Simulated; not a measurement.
# Al2Cu: what changed settings do

Aim: change settings of a sound input for Al2Cu at random, sound and unsound, see how each run ends, and step back from each failure until it runs.

Program: an electronic-structure code. Level of theory: DFT PBE, scalar-relativistic, plane waves, PAW for the reference; the trials change it, as their inputs show. These are calculated values, not measurements.

10 further runs of the same task are left out: 1 for a known fault of the program, 2 that didn't finish, 7 set aside as unsound or not needed.

## (1) Starting point

It takes space group P4/mmm (No. 123, tetragonal). The conventional cell has a = 4.105 Å, b = 4.105 Å, c = 2.891 Å, α = 90.00°, β = 90.00°, γ = 90.00°. Al (site symmetry mmm) is surrounded by 4 Cu at 2.51 Å. Cu (site symmetry 4/mmm) has 8 Al at 2.51 Å as nearest neighbours.

As a file:

```cif
data_structure
_symmetry_space_group_name_H-M 'P4/mmm'
_symmetry_Int_Tables_number 123
_cell_length_a 4.1052
_cell_length_b 4.1052
_cell_length_c 2.8913
_cell_angle_alpha 90.000
_cell_angle_beta 90.000
_cell_angle_gamma 90.000
_cell_volume 48.73
loop_
_atom_site_label
_atom_site_type_symbol
_atom_site_symmetry_multiplicity
_atom_site_Wyckoff_symbol
_atom_site_fract_x
_atom_site_fract_y
_atom_site_fract_z
_atom_site_occupancy
Al1 Al 2 e 0.50000 0.00000 0.50000 1
Cu1 Cu 1 a 0.00000 0.00000 0.00000 1
```

The structure comes from the Materials Project (structure only); it is used as listed.

## (2) The reference input

input.yaml

```yaml
crystal:
  lattice:
    - [4.105182, 0.0, 0.0]
    - [0.0, 4.105182, 0.0]
    - [0.0, 0.0, 2.891313]
  atoms:
    - { symbol: Al, position: [0.5, 0.0, 0.5] }
    - { symbol: Al, position: [0.0, 0.5, 0.5] }
    - { symbol: Cu, position: [0.0, 0.0, 0.0] }
basis:
  ecutwfc: 420
kpoints:
  mp_grid: { grid: [4, 4, 6] }
hamiltonian:
  xc: pbe
scf:
  occupations: { method: gaussian, width: 0.1 }
output:
  forces: true
  stress: true
  eigenvalues: true
```

It was run beforehand and gave: -2566.7470 eV/atom at zero smearing, pressure 0.51 GPa, largest force 0.000 eV/Å, no gap on the mesh, in 6 SCF cycles and 2.8 s.

These settings were drawn at random to show what each does; none of the numbers is a converged property of the crystal. Energies are extrapolated to zero smearing. Many trials also carry a cap on SCF cycles, which stays when other changes are undone.

## (3) Trial 1

input.yaml, as its differences from that of step 2:

```diff
@@ -16,3 +16,3 @@
 scf:
-  occupations: { method: gaussian, width: 0.1 }
+  occupations: { method: cold, width: 0.023 }
 output:
```

The run is started by

```
$ dft run input.yaml --threads 1 --pin off --max-ram 1331MiB --backend cpu --events-out ev --progress --plain --runs-dir out
```

Standard output, cut to the lines that bear on the results:

```text
[...]
SCF converged after 6 iterations
Stability not checked: this state was not tested for a lower state beside it, because cold or Methfessel-Paxton smearing, or corrected tetrahedra, fill the levels in a way that the test cannot read (fill_not_monotonic; see scf.lower_state_search)
Free energy (F): -7700.240396 eV
[...]
E sigma→0 (E₀):  -7700.240340 eV
Entropy (-TS):   -0.000168 eV (-0.056 meV/atom)
Fermi energy:    9.267249 eV
Step filling:    the computed levels leave a gap of 0.0000 eV = 0.0 smearing widths at the electron count; against every level under it full and every level over it empty, smearing changes F+E_penalty+E_count by -0.143 meV and its σ→0 estimate by -0.087 meV
[...]
--- Forces (eV/Å), atoms counted from 1 ---
  atom   1  Al     0.00000000     0.00000000     0.00000000
  atom   2  Al     0.00000000    -0.00000000     0.00000000
  atom   3  Cu    -0.00000000     0.00000000     0.00000000
[...]
--- Stress (GPa, compression-positive) ---
       -0.551053       0.000000       0.000000
        0.000000      -0.551053       0.000000
        0.000000       0.000000       2.646278
  P = ⅓ Tr σ = 0.5147 GPa (5.147 kbar)
--- Band table (eV; the first three rows and the last of 24) ---
  k-point 0: bands = ["-104.7149", "-62.0786", "-62.0786", "-62.0475", "-1.1963", "3.9427", "4.4733", "5.1201", "5.3253", "5.3253", "6.9609", "6.9609", "9.2550", "10.2335", "15.2808", "15.5032", "15.5032"]
[...]
```

It took 2.2 s on 1 thread of an x86-64 CPU, shared host; peak memory 0.32 GiB.

The run converges in 6 SCF iterations on 24 irreducible k-points: energy 0.22 meV per atom above the reference, pressure 0.51 GPa, no gap on the mesh.

## (4) Trial 2

input.yaml, as its differences from that of step 2:

```diff
@@ -16,3 +16,5 @@
 scf:
-  occupations: { method: gaussian, width: 0.1 }
+  occupations: { method: cold, width: 0.041 }
+  lower_state_search: standard
+  convergence: { dr2_threshold: "1e-12 eV" }
 output:
```

The run is started by

```
$ dft run input.yaml --threads 1 --pin off --max-ram 1331MiB --backend cpu --events-out ev --progress --plain --runs-dir out
```

Standard output, cut to the lines that bear on the results:

```text
[...]
SCF converged after 9 iterations
Stability not checked: this state was not tested for a lower state beside it, because cold or Methfessel-Paxton smearing, or corrected tetrahedra, fill the levels in a way that the test cannot read (fill_not_monotonic; see scf.lower_state_search)
Free energy (F): -7700.240530 eV
[...]
E sigma→0 (E₀):  -7700.240427 eV
Entropy (-TS):   -0.000309 eV (-0.103 meV/atom)
Fermi energy:    9.273721 eV
Step filling:    the computed levels leave a gap of 0.0000 eV = 0.0 smearing widths at the electron count; against every level under it full and every level over it empty, smearing changes F+E_penalty+E_count by -0.275 meV and its σ→0 estimate by -0.172 meV
[...]
--- Forces (eV/Å), atoms counted from 1 ---
  atom   1  Al     0.00000000     0.00000000     0.00000000
  atom   2  Al     0.00000000    -0.00000000     0.00000000
  atom   3  Cu    -0.00000000     0.00000000     0.00000000
[...]
--- Stress (GPa, compression-positive) ---
       -0.570451       0.000000       0.000000
        0.000000      -0.570451       0.000000
        0.000000       0.000000       2.685316
  P = ⅓ Tr σ = 0.5148 GPa (5.148 kbar)
--- Band table (eV; the first three rows and the last of 24) ---
  k-point 0: bands = ["-104.7150", "-62.0790", "-62.0790", "-62.0470", "-1.1963", "3.9423", "4.4735", "5.1197", "5.3254", "5.3254", "6.9609", "6.9609", "9.2547", "10.2336", "15.2808", "15.5032", "15.5032"]
[...]
```

Wall time 3.1 s (1 thread of an x86-64 CPU, shared host); peak memory 0.32 GiB.

The run converges in 9 SCF iterations on 24 irreducible k-points: energy 0.19 meV per atom above the reference, pressure 0.51 GPa, no gap on the mesh.

## (5) Trial 3

input.yaml, as its differences from that of step 2:

```diff
@@ -9,4 +9,6 @@
     - { symbol: Cu, position: [0.0, 0.0, 0.0] }
+total_charge: -2
 basis:
-  ecutwfc: 420
+  ecutwfc: 630
+  ecutrho_ratio: 12
 kpoints:
```

The run is started by

```
$ dft run input.yaml --threads 1 --pin off --max-ram 1331MiB --backend cpu --events-out ev --progress --plain --runs-dir out
```

Standard output, cut to the lines that bear on the results:

```text
[...]
SCF converged after 14 iterations
Free energy (F): -7680.212898 eV
[...]
E sigma→0 (E₀):  -7680.206025 eV
Entropy (-TS):   -0.013745 eV (-4.582 meV/atom)
Fermi energy:    10.587000 eV
[...]
--- Forces (eV/Å), atoms counted from 1 ---
  atom   1  Al    -0.00000000    -0.00000000     0.00000000
  atom   2  Al     0.00000000     0.00000000     0.00000000
  atom   3  Cu    -0.00000000     0.00000000     0.00000000
[...]
--- Stress (GPa, compression-positive) ---
      -12.835873       0.000000       0.000000
        0.000000     -12.835873       0.000000
        0.000000       0.000000     -14.325186
  P = ⅓ Tr σ = -13.3323 GPa (-133.323 kbar)
--- Band table (eV; the first three rows and the last of 24) ---
  k-point 0: bands = ["-104.2704", "-61.6635", "-61.6456", "-61.6456", "-1.7306", "3.9153", "4.5377", "5.3355", "5.5654", "5.5654", "6.4501", "6.4501", "9.0955", "9.6442", "14.8028", "14.9640", "14.9640", "15.8902"]
[...]
```

Run time: 14 s. Hardware: 1 thread of an x86-64 CPU, shared host; peak memory 0.5 GiB.

The run converges in 14 SCF iterations on 24 irreducible k-points: pressure -13.33 GPa (with the neutralising background of the charged cell), no gap on the mesh.

## (6) Trial 4

input.yaml, as its differences from that of step 2:

```diff
@@ -9,10 +9,12 @@
     - { symbol: Cu, position: [0.0, 0.0, 0.0] }
+  symmetry: { tolerance: 0.001 }
 basis:
-  ecutwfc: 420
+  ecutrho_ratio: 4
 kpoints:
-  mp_grid: { grid: [4, 4, 6] }
+  mp_grid: { grid: [1, 1, 2] }
 hamiltonian:
   xc: pbe
+  dispersion: d4
 scf:
-  occupations: { method: gaussian, width: 0.1 }
+  occupations: { method: fermi_dirac, width: "1000 K" }
 output:
```

The run is started by

```
$ dft run input.yaml --threads 1 --pin off --max-ram 1331MiB --backend cpu --events-out ev --progress --plain --runs-dir out
```

Standard output, cut to the lines that bear on the results:

```text
Warning: RAYON_NUM_THREADS=1 ignored (pool sized by the plan → 1); use --threads N
[...]
Pseudopotentials: kind: paw
Pseudopotential: Al, paw, valence charge 3, recommended cutoff 420 eV (normal), Al.paw
Pseudopotential: Cu, paw, valence charge 19, recommended cutoff 420 eV (normal), Cu.paw
Functional definition: PBE
[...]
Crystal: 3 atoms, lattice volume = 48.726 Å³
Basis set: ecut = 420 eV, 945 PW (Γ), exchange–correlation on 60×60×40 points (8 copies of the dense FFT grid, shifted against one another)
Bands: 17, of which v1, the nominal top of the filled ones, is band 13 counted from 1 (12 counted from 0)
Symmetry: 16 space group operations
Space group: P4/mmm (ITA 123), of the structure as read, at distance tolerance 3.7e-3 Å
k-points: 2
[...]
SCF iter   1: F=—  HF=-7697.734663 eV  |F-HF|=—  |Δ(HF+E_count)|=         —  Δρ=1.34e-2  dr2=9.57e-2  ethr=1.77e-3  ⟨swp⟩=5.5  Hψ=155  notcnv=0
[...]
SCF iter   6: F=-7697.724539 eV  HF=-7697.724539 eV  |F-HF|=1.12e-8  |Δ(HF+E_count)|=   1.46e-7  Δρ=1.12e-5  dr2=4.14e-8  ethr=4.00e-10  ⟨swp⟩=3.0  Hψ=128  notcnv=0
[...]
SCF converged after 6 iterations
Free energy (F): -7697.724539 eV
[...]
E sigma→0 (E₀):  -7697.724368 eV
Entropy (-TS):   -0.000341 eV (-0.114 meV/atom)
Fermi energy:    11.014661 eV
[...]
--- Forces (eV/Å), atoms counted from 1 ---
  atom   1  Al     0.00000000     0.00000000     0.00000000
  atom   2  Al     0.00000000     0.00000000     0.00000000
  atom   3  Cu    -0.00000000     0.00000000     0.00000000
[...]
--- Stress (GPa, compression-positive) ---
       24.767425       0.000000       0.000000
        0.000000      24.767425       0.000000
        0.000000       0.000000     -25.953771
  P = ⅓ Tr σ = 7.8604 GPa (78.604 kbar)
--- Band table (eV) ---
  k-point 0: bands = ["-104.4816", "-61.8473", "-61.8473", "-61.8378", "-1.2303", "4.0120", "4.6488", "5.2788", "5.4882", "5.4882", "6.9364", "6.9364", "9.2694", "10.2788", "15.2311", "15.4849", "15.4849"]
[...]
```

Wall time 1.4 s (1 thread of an x86-64 CPU, shared host); peak memory 0.29 GiB.

The run converges in 6 SCF iterations on 2 irreducible k-points: pressure 7.86 GPa, no gap on the mesh.

(Part 1 of 2 ends here.)
